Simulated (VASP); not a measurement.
# Self-consistent run: which k mesh is enough?

VASP 6.6.1, self-consistent run with PBEsol. Wanted: energy within 2 meV/atom.

Each entry is the loosest tested value from which on all tighter ones lie within half of the tolerance of the tightest run of that material's series.

| Material | k mesh (largest spacing, 1/Å) |
|---|---|
| Be (P-3m1) | 22 × 22 × 12 (0.14) |
| BeS (Imm2) | 8 × 8 × 8 (0.28) |
| SiC (Imm2) | 9 × 9 × 9 (0.28) |
| Na₂S (Imm2) | 5 × 5 × 5 (0.33) |
| SiC (P3m1) | 7 × 7 × 4 (0.34) |
| BaS (I4mm) | 5 × 5 × 5 (0.34) |

The spacing is the largest over the three reciprocal axes, with the factor 2π.

Cost: 6 timed runs behind this (PBEsol relaxation) took 7.4 to 44 min of wall time each (median 11 min), on one MPI rank of various AMD EPYC and Intel Xeon processors. Shared hosts.
